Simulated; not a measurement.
# Cu3Pd (Pm-3m): single point with PBEsol

Aim: the single point of Cu3Pd with PBEsol.

Program: an electronic-structure code. These are calculated values, not measurements. Logs are shortened: lines on timing, memory, paths and dates and some standing lists are left out, and cuts for length are marked.

## Step 1: The cell of the first run

It takes space group Pm-3m (No. 221, cubic). The conventional cell has a = 3.690 Å, b = 3.690 Å, c = 3.690 Å, α = 90.00°, β = 90.00°, γ = 90.00°. Around Pd (site symmetry m-3m) lie 12 Cu at 2.61 Å. Cu (site symmetry 4/mmm) has 4 Pd at 2.61 Å and 8 Cu at 2.61 Å as nearest neighbours.

## Step 2: Single point, PBEsol (strain_shear_xy = 0)

Contents of input.yaml:

```yaml
crystal:
  lattice:
    - [3.69, 0.0, 0.0]
    - [0.0, 3.69, 0.0]
    - [0.0, 0.0, 3.69]
  atoms:
    - { symbol: Pd, position: [0.0, 0.0, 0.0] }
    - { symbol: Cu, position: [0.5, 0.5, 0.0] }
    - { symbol: Cu, position: [0.5, 0.0, 0.5] }
    - { symbol: Cu, position: [0.0, 0.5, 0.5] }
kpoints:
  mp_grid: { grid: [7, 7, 7] }
scf:
  occupations: { method: fermi_dirac, width: 0.05 }
hamiltonian:
  xc: pbesol
  pseudopotentials: { kind: all_electron, lapw: { basis_error: 0.002 } }
output:
  forces: true
  stress: true
  eigenvalues: true
```

Potentials or basis: all-electron LAPW, scalar-relativistic.

Command:

```bash
dft run input.yaml --threads 2 --pin off --max-ram 8192MiB --backend cpu --events-out ev --progress --plain --runs-dir out
```

What it wrote:

```text
Warning: RAYON_NUM_THREADS=2 ignored (pool sized by the plan → 2); use --threads N
LAPW: plane waves up to 8.410 Å⁻¹, error target 2.0e-3 eV per atom; small_component_spin mean_spin; Cu in spheres of 1.284 Å, 19 of its electrons in bands, Dirac shells []; Pd in spheres of 1.325 Å, 28 of its electrons in bands, Dirac shells [] (how accurate: hamiltonian.pseudopotentials.lapw.basis_error, Limitations)
Engine: dft, x86_64-unknown-linux-gnu
Pseudopotentials: kind: all_electron
Pseudopotential: Pd, LAPW, valence charge 28, lapw/all_electron/scalar/gaussian/Pd, Koelling and Harmon's equation, gaussian nucleus
Pseudopotential: Cu, LAPW, valence charge 19, lapw/all_electron/scalar/gaussian/Cu, Koelling and Harmon's equation, gaussian nucleus
Functional definition: PBEsol
  exchange = pbesol_x
  correlation = pbesol_c
Crystal: 4 atoms, lattice volume = 50.243 Å³
Basis set: ecut = 269.488455869199 eV, 485 PW (Γ), exchange–correlation at level 2
Bands: 51, of which v1, the nominal top of the filled ones, is band 43 counted from 1 (42 counted from 0)
Symmetry: 48 space group operations
Space group: Pm-3m (ITA 221), of the structure as read, at distance tolerance 3.7e-5 Å
k-points: 20 of 343
Non-local potential: Pd, projectors of the file, none
Non-local potential: Cu, projectors of the file, none
Initial density: superposition of atomic densities (chi_scale 0.1, normalization cell, long waves kept (reshape's long-wave potential 0.00 eV rms))
Initial wavefunctions: plane waves of lowest kinetic energy (no species holds an atomic orbital)
Functional: x = pbesol(κ = 0.804, μ = 0.12345679012345678), c = pbesol(β = 0.046)
iter 1 solved again at ethr=3.43e-3 eV; its pass at ethr=1.00e-1 eV (dr2=2.91e0 eV) is discarded
SCF iter   1: F=—  HF=-272238.647943 eV  |F-HF|=—  |Δ(HF+E_count)|=         —  Δρ=6.79e-2  dr2=2.92e0  ethr=3.43e-3  ⟨swp⟩=2.0  Hψ=6942  notcnv=0
preconditioner: auto → Kerker (q_TF=auto, 2.978 Å⁻¹)  [metal: Δε(μ)=0.037 eV  Ē_g=9.777 eV  σ=0.050 eV  W_gap=0.18  n_scr=26 (ndim 8)  ℏωp=34.4 eV  f_vac=0.000  D(μ)=4.16/eV (n_scr^D=56)]
iter 2 solved again at ethr=2.34e-4 eV; its pass at ethr=3.43e-3 eV (dr2=1.99e-1 eV) is discarded
SCF iter   2: F=—  HF=-272238.282601 eV  |F-HF|=—  |Δ(HF+E_count)|=   3.65e-1  Δρ=2.07e-2  dr2=1.99e-1  ethr=2.34e-4  ⟨swp⟩=2.0  Hψ=5212  notcnv=0
SCF iter   3: F=—  HF=-272234.658458 eV  |F-HF|=—  |Δ(HF+E_count)|=    3.62e0  Δρ=1.29e-2  dr2=6.12e-2  ethr=2.34e-4  ⟨swp⟩=3.0  Hψ=3443  notcnv=0
SCF iter   4: F=—  HF=-272234.591876 eV  |F-HF|=—  |Δ(HF+E_count)|=   6.66e-2  Δρ=1.26e-2  dr2=1.22e-1  ethr=7.20e-5  ⟨swp⟩=2.0  Hψ=3012  notcnv=0
SCF iter   5: F=—  HF=-272234.558049 eV  |F-HF|=—  |Δ(HF+E_count)|=   3.38e-2  Δρ=7.95e-3  dr2=4.69e-2  ethr=7.20e-5  ⟨swp⟩=2.0  Hψ=2839  notcnv=0
SCF iter   6: F=—  HF=-272234.550109 eV  |F-HF|=—  |Δ(HF+E_count)|=   7.94e-3  Δρ=3.68e-3  dr2=1.29e-2  ethr=5.52e-5  ⟨swp⟩=2.0  Hψ=2886  notcnv=0
SCF iter   7: F=—  HF=-272234.548261 eV  |F-HF|=—  |Δ(HF+E_count)|=   1.85e-3  Δρ=5.42e-4  dr2=1.80e-4  ethr=1.52e-5  ⟨swp⟩=2.0  Hψ=2932  notcnv=0
SCF iter   8: F=—  HF=-272234.548230 eV  |F-HF|=—  |Δ(HF+E_count)|=   3.09e-5  Δρ=1.85e-4  dr2=3.13e-5  ethr=2.12e-7  ⟨swp⟩=2.0  Hψ=2936  notcnv=0
SCF iter   9: F=—  HF=-272234.548228 eV  |F-HF|=—  |Δ(HF+E_count)|=   2.94e-6  Δρ=9.68e-5  dr2=1.24e-5  ethr=3.68e-8  ⟨swp⟩=2.0  Hψ=2936  notcnv=0
SCF iter  10: F=—  HF=-272234.548224 eV  |F-HF|=—  |Δ(HF+E_count)|=   3.69e-6  Δρ=1.83e-5  dr2=3.05e-7  ethr=1.46e-8  ⟨swp⟩=2.0  Hψ=2936  notcnv=0
SCF iter  11: F=-272234.548224 eV  HF=-272234.548224 eV  |F-HF|=2.11e-8  |Δ(HF+E_count)|=   1.13e-7  Δρ=7.20e-6  dr2=1.99e-8  ethr=3.58e-10  ⟨swp⟩=2.0  Hψ=2936  notcnv=0
SCF 1 converged in 11 iterations: F = -272234.548224 eV  dr2 = 1.99e-8
SCF converged after 11 iterations
Free energy (F): -272234.548224 eV
Harris-Foulkes:  -272234.548224 eV  (|F-HF|=2.11e-8)
Internal energy: -272234.536382 eV  (E = F + TS)
E sigma→0 (E₀):  -272234.542303 eV
Entropy (-TS):   -0.011841 eV (-2.960 meV/atom)
Fermi energy:    17.710910 eV
--- Per-component energies (eV) ---
  E_band       = -4242.507957
  E_kinetic    = 280510.935493
  E_xc         = -9266.065682
  E_electrostatic = -543479.406193  (all electrons and nuclei)
  E_smearing   = -0.011841  (= −TS)
  E_closure    = 0.000000  (closes the sum)
  E_atoms      = -272216.727373  (free atoms, spherical and without spin; not in F)
  Σ components = -272234.548224   (vs F -272234.548224, Δ=0.00e0)
  Basis errors (estimates in eV, not in F): energy 4.2e-4 per atom: plane waves 3.9e-4 (2.0e-4 summed), levels above the bands 2.4e-113, relativity 1.5e-8, radial functions 2.5e-5, core shells 1.8e-7; eigenvalues (radial functions only) 2.0e-6; not estimated: angular momenta, meshes, grids; target (lapw.basis_error) 2.0e-3; muffin-tin radii Cu 1.284 Å, Pd 1.325 Å
--- Forces (eV/Å), atoms counted from 1 ---
  atom   1  Pd    -0.00000000     0.00000000    -0.00000000
  atom   2  Cu     0.00000000     0.00000000    -0.00000000
  atom   3  Cu     0.00000000    -0.00000000     0.00000000
  atom   4  Cu     0.00000000    -0.00000000     0.00000000
  max |Σ_I F_I| component: 5.85e-30 eV/Å
--- Stress (GPa, compression-positive) ---
       -4.648434       0.000000       0.000000
        0.000000      -4.648434       0.000000
        0.000000       0.000000      -4.648434
  P = ⅓ Tr σ = -4.6484 GPa (-46.484 kbar)
--- Band table (eV; the first three rows and the last of 20) ---
  k-point 0: bands = ["-306.7600", "-306.7600", "-306.7600", "-306.7499", "-306.7499", "-94.1369", "-94.1264", "-94.1264", "-66.3893", "-51.7030", "-51.7030", "-51.7030", "-51.6445", "-51.6445", "-51.6445", "-51.6359", "-51.6359", "-51.6359", "-32.1495", "-32.1495", "-32.1495", "9.0228", "12.5666", "12.5666", "13.3105", "13.3105", "13.3105", "13.4202", "15.0398", "15.0398", "15.0398", "15.9366", "15.9366", "16.4188", "16.5380", "16.5380", "16.5380", "16.8920", "16.8920", "17.3163", "17.3163", "17.3163", "19.7246", "19.7246", "19.7246", "25.9533", "25.9839", "25.9839", "29.7372", "29.7372", "29.7372"]
  k-point 1: bands = ["-306.7600", "-306.7600", "-306.7600", "-306.7499", "-306.7499", "-94.1364", "-94.1268", "-94.1264", "-66.3893", "-51.7017", "-51.7017", "-51.7006", "-51.6449", "-51.6449", "-51.6446", "-51.6384", "-51.6368", "-51.6368", "-32.1510", "-32.1495", "-32.1495", "9.2700", "12.6594", "12.6837", "13.3820", "13.3951", "13.3951", "13.4924", "14.9580", "15.1040", "15.1040", "15.8672", "15.9604", "16.2654", "16.2654", "16.3519", "16.5381", "16.7571", "16.8189", "16.9412", "16.9412", "17.3114", "18.6134", "20.4568", "20.4568", "25.9364", "25.9996", "27.5381", "29.2517", "29.3912", "29.3912"]
  k-point 2: bands = ["-306.7600", "-306.7600", "-306.7600", "-306.7499", "-306.7499", "-94.1352", "-94.1281", "-94.1264", "-66.3892", "-51.6985", "-51.6985", "-51.6944", "-51.6464", "-51.6464", "-51.6448", "-51.6448", "-51.6384", "-51.6384", "-32.1544", "-32.1496", "-32.1496", "9.9861", "12.7367", "12.9821", "13.5787", "13.6469", "13.6469", "13.7153", "14.7373", "15.2920", "15.2920", "15.5560", "15.5560", "15.6833", "16.0104", "16.1525", "16.2903", "16.4580", "16.4580", "16.5385", "16.6678", "16.9692", "17.3011", "21.9566", "21.9566", "25.8103", "26.1149", "27.7756", "27.7756", "28.4466", "29.3389"]
  k-point 19: bands = ["-306.7600", "-306.7600", "-306.7600", "-306.7499", "-306.7499", "-94.1302", "-94.1297", "-94.1297", "-66.3887", "-51.7327", "-51.6722", "-51.6721", "-51.6721", "-51.6637", "-51.6637", "-51.6257", "-51.6257", "-51.6254", "-32.1550", "-32.1548", "-32.1548", "12.4047", "12.5217", "12.5217", "13.4753", "14.8022", "14.8022", "14.9267", "15.0439", "15.0439", "15.0740", "15.0740", "15.1383", "15.9291", "16.0301", "16.0301", "16.4206", "16.6663", "16.6663", "16.6742", "16.8444", "16.8444", "17.9048", "18.1454", "18.1454", "22.7549", "22.7549", "23.0559", "24.0586", "36.2472", "36.2472"]
```

Wall time 5 s (2 threads of Intel Xeon 6975P-C (Granite Rapids), shared host); peak memory 0.44 GiB.

Results:

| Quantity | Value |
| --- | --- |
| Free energy | -272234.5482 eV |
| Pressure | -4.6 GPa |
| Band gap on the k mesh | none (metal or under the smearing width) |

Levels at points of the mesh, in eV from the Fermi level:
```
           k point  band 38  band 39  band 40  band 41  band 42  band 43  band 44  band 45  band 46  band 47
(0.00, 0.00, 0.00)    -0.82    -0.82    -0.39    -0.39    -0.39     2.01     2.01     2.01     8.24     8.27
```
